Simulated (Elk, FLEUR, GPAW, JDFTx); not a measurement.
# Equation of state of Sn under PBEsol

```xyz
2
Lattice="0.0000 3.2333 3.2333 3.2333 0.0000 3.2333 3.2333 3.2333 0.0000" Properties=species:S:1:pos:R:3 pbc="T T T"
Sn    4.8500    4.8500    4.8500
Sn    3.2333    3.2333    3.2333
```

This isn't the form of Sn at room conditions, which is tetragonal (white tin).

The cell was scaled at fixed shape and fractions and run with Elk, all-electron APW+lo, large basis; PBEsol, k mesh 7 × 7 × 7 on the cell of 2 atoms, fermi-dirac occupations of 0.05 eV, no spin polarisation, no spin-orbit coupling. Energies are those that the program minimises, any entropy of the smearing included. For a metal such a mesh isn't converged to the digits shown.

```tsv
V (Å³/atom)	energy over the lowest row (meV/atom)
31.7748	46.10
32.4509	27.54
33.1269	?
33.8030	5.46
34.4791	0.84
35.1551	0.00
35.8312	2.32
```

**Question.** Fit the third-order Birch-Murnaghan form, give V0, B0 and B′, and predict the energy left open.

**Answer.** With y = (V0/V)^(2/3), E = E0 + (9 V0 B0/16) [(y - 1)³ B′ + (y - 1)² (6 - 4y)]. Least squares through the rows shown give V0 = 34.9934 Å³/atom, E0 = -0.13 meV, B0 = 41.28 GPa (1 eV/Å³ = 160.218 GPa) and B′ = 4.99, with a largest miss of 0.03 meV. At V = 33.1269 the form with these constants gives 14.18 meV; the run gave 14.15 meV an atom. Other set-ups at this level, from all their volumes (Å³/atom, GPa): FLEUR, all-electron, FLAPW: V0 34.975, B0 41.65; GPAW, PAW data sets generated for this functional: V0 34.787, B0 41.86; JDFTx, PseudoDojo-SR-PBEsol-0.4.1-standard: V0 35.069, B0 41.26; JDFTx, PseudoDojo-SR-PBEsol-0.4.1-standard with smoothed tails: V0 35.077, B0 41.23. Measured volume: 34.16 Å³/atom (arxiv:1703.07488), so the fit lies +2.4 % from it. The runs are for a static lattice.

The tin here is the diamond-type grey form, whose open network of tetrahedral sp³ bonds accounts for both the large volume and the low bulk modulus. The diffuse 5s and 5p valence orbitals overlap less effectively than those of the lighter group members, so stretching or compressing the bonds costs little energy. The positive B′ reflects the stiffening as closed-shell repulsion grows on compression.

All the set-ups place V0 above the measured volume, and they differ among themselves by less than the smallest of these offsets. The excess therefore probably comes mainly from PBEsol slightly underbinding this heavy element, not from the basis or the core treatment. Zero-point motion would normally expand the lattice further, so including it would probably not close the gap.

The open energy is recovered closely, but it lies between computed volumes and so tests interpolation only. A curve for this one structure says nothing about its stability relative to white tin.

Wall time with 2 atoms in the input: PBEsol equation of state in GPAW, 2 min on one thread of Arm Neoverse V2, shared with other jobs.
